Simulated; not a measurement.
A series in volume per atom on YAu

All results are calculated. Periodic Kohn-Sham DFT of a crystal at fixed atoms; pressure and stress are positive in compression; the energy is the free energy less that of spherical unpolarised free atoms; site moments are those in the method's own spheres, positive along +z.

Cell of the first row (space group Pm-3m, No. 221):
```
cell vectors (Å)
   3.4870     0.0000     0.0000
   0.0000     3.4870     0.0000
   0.0000     0.0000     3.4870
atoms (fractions of the cell vectors)
Y   0.50000  0.50000  0.50000
Au  0.00000  0.00000  0.00000
```

Settings of every row: method all-electron LAPW; functional PBE; relativity scalar; k mesh 10x10x10; filling fermi-dirac; smearing width 0.05 eV; basis error target 1 meV/atom; nucleus gaussian.

Atom start moment: 0 on all atoms.

Limits: no spin-orbit coupling on heavy atoms.

| row | volume per atom (Å³) | energy less free atoms (eV/atom) | pressure (GPa) |
| --- | --- | --- | --- |
| 1 | 21.199 | -4.7134 | 10.982 |
| 2 | 21.864 | -4.7508 | 7.147 |
| 3 | 22.54 | -4.7738 | 3.809 |
| 4 | 23.216 | ? | ? |
| 5 | 23.892 | -4.7824 | -1.481 |

Question: what energy less free atoms and pressure should row 4 give?

Worked fit of energy less free atoms. Take u = (V_r/V)^(2/3) − 1 with V_r = 22.202 Å³ an atom, which is twice the finite (Eulerian) strain; such expansions in the strain, on which the Birch-Murnaghan equation of state is built, carry the rest volume and the bulk modulus. The shown rows have u = 0.0313, 0.01028, -0.01002, -0.04773. Least squares give energy less free atoms = −4.76405 + 1.1296 × u + 15.614 × u² eV/atom; a straight line predicts inner rows, each left out in turn, worse (root mean square 0.015 against 1.4e-05 eV/atom). All shown rows lie on it to the printed digit. Its lowest point lies at u = -0.0362, or V = 23.46 Å³ an atom, and the curvature there gives the bulk modulus at fixed shape and fractions, B = (4/9)(1 + u)² E″(u)/V = 88 GPa. The withheld row has u = -0.02933, so the fit gives −4.76405 + 1.1296 × (-0.02933) + 15.614 × (-0.02933)² = -4.7837 eV/atom.

The calculation gave -4.7836 eV/atom. The fit lies 0.0001 eV/atom (0.14 % of the column's range) below it, one unit of the last digit.

Worked fit of pressure. Take u = (V_r/V)^(2/3) − 1 with V_r = 22.202 Å³ an atom, which is twice the finite (Eulerian) strain; such expansions in the strain, on which the Birch-Murnaghan equation of state is built, carry the rest volume and the bulk modulus. The shown rows have u = 0.0313, 0.01028, -0.01002, -0.04773. Least squares give pressure = 5.4134 + 164.629 × u + 423.08 × u² GPa; a straight line predicts inner rows, each left out in turn, worse (root mean square 0.41 against 0.007 GPa). The rows lie off it by 0.001, -0.003, 0.003, 0.000. The pressure vanishes at u = -0.0363, or V = 23.47 Å³ an atom, and there the bulk modulus at fixed shape and fractions is B = −V dP/dV = (2/3)(1 + u) dP/du = 86.1 GPa. The withheld row has u = -0.02933, so the fit gives 5.4134 + 164.629 × (-0.02933) + 423.08 × (-0.02933)² = 0.949 GPa.

The calculation gave 0.956 GPa. The fit lies 0.007 GPa (0.056 % of the column's range) below it; its largest miss of a shown row is 0.003 GPa.

Timing: 5 timed runs behind this (inputs of 2 atoms) took 18 to 33 s of wall time each (median 22 s), on one thread (processor not recorded). Launch command: `dft run input.yaml --threads 1 --pin off --max-ram 2048MiB --backend cpu --events-out ev --progress --plain --runs-dir out`. The program was a development build.
